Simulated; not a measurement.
PI2, 6 atoms in the cell. The typed cell holds 6 atoms: a = 4.461 Å, b = 7.044 Å, c = 7.346 Å, α = 80.75°, β = 73.85°, γ = 81.78°. 

```yaml
Program: an electronic-structure code
Task: single point
Functional: PBE
Potentials_or_basis: built-in PAW
Cutoff: "420 eV (not typed: the program's choice for these potentials)"
k_mesh: 6 × 4 × 4
Occupations: fermi-dirac, width 0.05 eV
Spin: no spin polarisation
```

Potentials or basis: built-in PAW.

Launch:

```sh
$ dft run input.yaml --threads 2 --pin off --max-ram 5120MiB --backend cpu --events-out ev --progress --plain --runs-dir out
```

Hardware: 2 threads of INTEL(R) XEON(R) PLATINUM 8581C CPU @ 2.10GHz (Emerald Rapids), with other jobs on the host.

Problem. How long does it take, and how much memory?

Solution. Run time: 8.8 s on 2 threads of INTEL(R) XEON(R) PLATINUM 8581C CPU @ 2.10GHz (Emerald Rapids), on a shared host, peak memory 0.74 GiB. Counts: scf iterations 7, plane waves 4269, k points 52, bands 47.
